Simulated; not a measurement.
# WO3: tests of the settings

The task here is to estimate one member of a computed series from the others.

Program: an electronic-structure code. Level of theory: DFT PBE, scalar-relativistic, plane waves, PAW for the base; runs at other levels say so in their headings and inputs. These are calculated values, not measurements.

1 further run of the same task is left out (set aside as unsound or not needed).

## The structure to begin with

It takes space group P4/nmm (No. 129, tetragonal). The conventional cell has a = 5.303 Å, b = 5.303 Å, c = 3.935 Å, α = 90.00°, β = 90.00°, γ = 90.00°. W (site symmetry 4mm) is surrounded by 6 O at 1.73 to 2.21 Å. O (site symmetry 2/m) has 2 W at 1.89 Å in its first shell of neighbours. O (site symmetry 4mm) is surrounded by 2 W at 1.73 to 2.21 Å.

Structure file:

```cif
data_structure
_symmetry_space_group_name_H-M 'P 1'
_symmetry_Int_Tables_number 1
_cell_length_a 5.3031
_cell_length_b 5.3031
_cell_length_c 3.9348
_cell_angle_alpha 90.000
_cell_angle_beta 90.000
_cell_angle_gamma 90.000
_cell_volume 110.66
loop_
_atom_site_label
_atom_site_type_symbol
_atom_site_fract_x
_atom_site_fract_y
_atom_site_fract_z
_atom_site_occupancy
W1 W 0.50000 0.00000 0.93360 1
W2 W 0.00000 0.50000 0.06640 1
O1 O 0.25000 0.75000 0.00000 1
O2 O 0.75000 0.75000 0.00000 1
O3 O 0.75000 0.25000 0.00000 1
O4 O 0.25000 0.25000 0.00000 1
O5 O 0.50000 0.00000 0.49400 1
O6 O 0.00000 0.50000 0.50600 1
```

Source of the structure: the Crystallography Open Database. It is taken as it stands there.

## The base run, which the others are set against

input.yaml reads:

```yaml
crystal:
  lattice:
    - [5.3031, 0.0, 0.0]
    - [0.0, 5.3031, 0.0]
    - [0.0, 0.0, 3.9348]
  atoms:
    - { symbol: W, position: [0.5, 0.0, 0.9336] }
    - { symbol: W, position: [0.0, 0.5, 0.0664] }
    - { symbol: O, position: [0.25, 0.75, 0.0] }
    - { symbol: O, position: [0.75, 0.75, 0.0] }
    - { symbol: O, position: [0.75, 0.25, 0.0] }
    - { symbol: O, position: [0.25, 0.25, 0.0] }
    - { symbol: O, position: [0.5, 0.0, 0.494] }
    - { symbol: O, position: [0.0, 0.5, 0.506] }
basis:
  ecutwfc: 420
kpoints:
  mp_grid: { grid: [6, 6, 8] }
hamiltonian:
  xc: pbe
scf:
  occupations: { method: gaussian, width: 0.02 }
output:
  forces: true
  stress: true
  eigenvalues: true
  populations: true
  write_density: true
  write_potential: true
  elf: true
  volumetric_format: npy
```

It was run beforehand and gave: -3022.0861 eV/atom at zero smearing, pressure 7.63 GPa, largest force 1.060 eV/Å, gap on the mesh 0.65 eV, in 8 SCF cycles and 16 s.

The first run:

input.yaml reads:

```yaml
crystal:
  lattice:
    - [5.3031, 0.0, 0.0]
    - [0.0, 5.3031, 0.0]
    - [0.0, 0.0, 3.9348]
  atoms:
    - { symbol: W, position: [0.5, 0.0, 0.9336] }
    - { symbol: W, position: [0.0, 0.5, 0.0664] }
    - { symbol: O, position: [0.25, 0.75, 0.0] }
    - { symbol: O, position: [0.75, 0.75, 0.0] }
    - { symbol: O, position: [0.75, 0.25, 0.0] }
    - { symbol: O, position: [0.25, 0.25, 0.0] }
    - { symbol: O, position: [0.5, 0.0, 0.494] }
    - { symbol: O, position: [0.0, 0.5, 0.506] }
basis:
  ecutwfc: 420
kpoints:
  mp_grid: { grid: [6, 6, 8] }
hamiltonian:
  xc: lda
scf:
  occupations: { method: gaussian, width: 0.02 }
output:
  forces: true
  stress: true
  eigenvalues: true
  write_density: true
  write_potential: true
  elf: true
  volumetric_format: npy
```

The run is started by

```sh
> dft run input.yaml --threads 2 --pin off --max-ram 5120MiB --backend cpu --events-out ev --progress --plain --runs-dir out
```

Steps of the session up to this table: Functional set to LDA; Functional: PBEsol; Functional: r2SCAN.

One of the session's tables, all rows but one given; the rest of the session is left out.

```
functional  gap on the mesh (eV)  pressure (GPa)  largest force (eV/Å)
       PBE                  0.65             7.6                 1.060
       LDA                  0.53            -2.1                 0.758
    PBEsol                  0.57             2.5                 0.892
    r2SCAN                     ?               ?                     ?
```

Q: Estimate the row for r2SCAN from the others.

As computed: gap on the mesh (eV): 0.95; pressure (GPa): 2.0; largest force (eV/Å): 0.527. In the column «gap on the mesh (eV)» it is the highest.

The gap on the mesh runs from 0.53 eV (LDA) to 0.95 eV (r2SCAN).

Caveats from the session: The listed cell is far from this method's equilibrium (7.6 GPa, forces up to 1.06 eV/Å), so its values are not those of the relaxed crystal.

Wall-clock times with 8 atoms in the input, where recorded: PBEsol single point, 13 s; LDA single point, 15 s; r2SCAN single point, 24 s; PBE single point (3 runs), 16 to 71 s each; PBE single point with spin-orbit coupling, 88 s. They ran on 2 threads of Intel Xeon at 2.5 GHz (Skylake/Cascade Lake). This isn't a like-for-like benchmark. The hosts were shared with other jobs. The program was a development build.
